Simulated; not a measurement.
**One run on EuP (Fm-3m): free moments**

These are results of DFT, PBE, all-electron LAPW, scalar-relativistic, not measurements.

Command: `dft run input.yaml --threads 1 --pin off --max-ram 3072MiB --backend cpu --events-out ev --progress --plain --runs-dir out`

```yaml
crystal:
  lattice:
    - [0.0, 2.9580733393, 2.9580733393]
    - [2.9580733393, 0.0, 2.9580733393]
    - [2.9580733393, 2.9580733393, 0.0]
  atoms:
    - { symbol: Eu, position: [0.0, 0.0, 0.0], spin: 6.4 }
    - { symbol: P, position: [0.5, 0.5, 0.5], spin: -0.2 }
magnetization:
  spin_polarized: true
kpoints:
  mp_grid: { grid: [8, 8, 8] }
scf:
  occupations: { method: fermi_dirac, width: 0.05 }
hamiltonian:
  xc: pbe
  pseudopotentials: { kind: all_electron, lapw: { basis_error: 0.0005 } }
output:
  forces: true
  stress: true
  eigenvalues: false
  populations: true
  dos: { projected: true, de: 0.1, e_range: [-8, 5] }
```

Log:

```
Warning: where an SCF of this run starts from atoms to list the orders of its open shells, Eu (site 0, from 0) starts with 7.00 μB on its 4f shell, in the place of the 6.40 μB that the deck gives it: an open f shell starts with all that it can hold by Hund's first rule. To start from spheres of the given moment, type scf.initial_density.shell_occupations: []
settings of this run that can trade accuracy for cost: output.eigenvalues: false. Do not mix this run's numbers with those of runs without the same settings; the input reference describes each key
Eu: projections on atomic orbitals take those of the free atom 1s2 2s2 2p6 3s2 3p6 3d10 4s2 4p6 4d10 4f7 5s2 5p6 5d0 6s2, of charge +0.00 (hamiltonian.pseudopotentials.projection_atoms)
P: projections on atomic orbitals take those of the free atom 1s2 2s2 2p6 3s2 3p3, of charge +0.00 (hamiltonian.pseudopotentials.projection_atoms)
LAPW: plane waves up to 7.635 Å⁻¹, error target 5.0e-4 eV per atom; small_component_spin mean_spin; P in spheres of 1.183 Å, 13 of its electrons in bands, Dirac shells []; Eu in spheres of 1.775 Å, 33 of its electrons in bands, Dirac shells [] (how accurate: hamiltonian.pseudopotentials.lapw.basis_error, Limitations)
Engine: dft
Pseudopotentials: kind: all_electron
Pseudopotential: Eu, LAPW, valence charge 33, lapw/all_electron/scalar/gaussian/Eu, Koelling and Harmon's equation, gaussian nucleus
Pseudopotential: P, LAPW, valence charge 13, lapw/all_electron/scalar/gaussian/P, Koelling and Harmon's equation, gaussian nucleus
Functional definition: PBE
  parameter kappa = 0.804
  parameter beta = 0.06672455060314922
  exchange = pbe_x(kappa = kappa, mu = beta*pi^2/3)
  correlation = pbe_c(beta = beta)
Crystal: 2 atoms, lattice volume = 51.767 Å³
Basis set: ecut = 222.0694040653182 eV, 387 PW (Γ), exchange–correlation at level 2
Bands: 32, of which v1, the nominal top of the filled ones, is band 23 counted from 1 (22 counted from 0)
Symmetry: 48 space group operations
Space group: Fm-3m (ITA 225), of the structure as read, at distance tolerance 3.7e-5 Å
Magnetic group: BNS 225.116 (UNI 1618), of the structure as read, at distance tolerance 3.7e-5 Å
k-points: 29 of 512
[...]
--- Forces (eV/Å), atoms counted from 1 ---
  atom   1  Eu     0.00000000    -0.00000000    -0.00000000
  atom   2  P      0.00000000    -0.00000000     0.00000000
  max |Σ_I F_I| component: 3.62e-30 eV/Å
--- Stress (GPa, compression-positive) ---
       -1.412729       0.000000       0.000000
        0.000000      -1.412729       0.000000
        0.000000       0.000000      -1.412729
  P = ⅓ Tr σ = -1.4127 GPa (-14.127 kbar)
--- Band table (eV; the first three rows and the last of 58) ---
  k-point 0 ↑: bands = ["-245.5556", "-245.5556", "-245.5556", "-155.8080", "-122.1126", "-122.1126", "-122.1126", "-122.1097", "-122.1097", "-106.2777", "-106.2777", "-106.2777", "-29.8978", "-8.4424", "-8.4424", "-8.4424", "1.5369", "10.0678", "10.0678", "10.0678", "10.4156", "10.5113", "10.5113", "10.5113", "12.3120", "12.3120", "12.3120", "13.2542", "13.2542", "13.2542", "14.0286", "14.0286"]
  k-point 1 ↑: bands = ["-245.5556", "-245.5556", "-245.5556", "-155.8080", "-122.1126", "-122.1126", "-122.1126", "-122.1097", "-122.1097", "-106.2777", "-106.2777", "-106.2777", "-29.8959", "-8.4865", "-8.4463", "-8.4463", "1.7084", "9.8864", "10.0431", "10.0431", "10.4197", "10.4945", "10.4945", "10.5118", "11.3992", "11.6596", "11.6596", "13.5728", "13.5728", "13.6125", "14.9301", "14.9301"]
  k-point 2 ↑: bands = ["-245.5556", "-245.5556", "-245.5556", "-155.8080", "-122.1126", "-122.1126", "-122.1126", "-122.1097", "-122.1097", "-106.2777", "-106.2777", "-106.2777", "-29.8913", "-8.5900", "-8.4558", "-8.4558", "2.1553", "9.0931", "9.9455", "9.9455", "10.4295", "10.4603", "10.4603", "10.5131", "10.7075", "10.9243", "10.9243", "14.0005", "14.2981", "14.2981", "16.5824", "16.5824"]
  k-point 28 ↓: bands = ["-240.2490", "-240.2490", "-240.2490", "-155.8478", "-116.9074", "-116.9074", "-116.7862", "-116.7862", "-116.7862", "-106.3310", "-106.3310", "-106.3310", "-26.9962", "-6.5368", "-6.5368", "-6.4682", "2.3998", "9.3946", "9.7431", "9.7431", "14.2708", "14.2708", "15.0025", "15.0070", "15.0070", "15.1507", "15.1886", "15.7770", "15.7770", "16.3937", "17.6149", "17.9458"]
--- Löwdin populations: 2 sites ---
  site symbol       q [e]    m [muB]
     0     Eu     62.7676     6.5518
     1      P     15.1962    -0.3395
  spilling = 0.000464 (of n_electrons = 78.000000)
settings of this run that can trade accuracy for cost: output.eigenvalues: false. Do not mix this run's numbers with those of runs without the same settings; the input reference describes each key
```

populations.tsv:

```
# site	symbol	l	j	q_up	q_dn
# orbitals = lowdin
# n_electrons = 78.000000
# spilling = 0.000464
# projection_atom_Eu: 1s2 2s2 2p6 3s2 3p6 3d10 4s2 4p6 4d10 4f7 5s2 5p6 5d0 6s2
# projection_atom_P: 1s2 2s2 2p6 3s2 3p3
0	Eu	0_1S	-	1.000000	1.000000
0	Eu	0_2S	-	0.999991	0.999991
0	Eu	0_3S	-	0.999877	0.999877
0	Eu	0_4S	-	0.998691	0.998714
0	Eu	0_5S	-	0.974779	0.978828
0	Eu	0_6S	-	0.211082	0.198323
0	Eu	1_2P	-	3.000000	3.000000
0	Eu	1_3P	-	2.999998	2.999999
0	Eu	1_4P	-	2.999922	2.999932
0	Eu	1_5P	-	2.988085	2.989703
0	Eu	2_3D	-	4.999998	4.999999
0	Eu	2_4D	-	4.999871	4.999951
0	Eu	2_5D	-	0.965497	0.901121
0	Eu	3_4F	-	6.521899	0.041488
1	P	0_1S	-	0.999902	0.999900
1	P	0_2S	-	0.992848	0.992758
1	P	0_3S	-	0.727048	0.741702
1	P	1_2P	-	2.999154	2.999116
1	P	1_3P	-	1.709381	2.034384
```

Site moments (μB): Eu1 6.47, P2 -0.20. Cell moment 6.23 μB.

The magnetic group in the log treats spin as a scalar label, without spin–orbit coupling.

Without U a semilocal functional puts the f levels too near the Fermi level, which can change moments and the order of magnetic states; site and cell moments are spin moments. Spin–orbit coupling is left out although heavy atoms are present. With open f shells a run can end in a state that isn't the lowest. None of this fixes the real material's magnetic order: only patterns that fit the cell were computed, at zero temperature, with a functional that can overstate moments.

It took 32 s on 1 thread of Arm Neoverse V2 (shared host), peak memory 0.47 GiB.
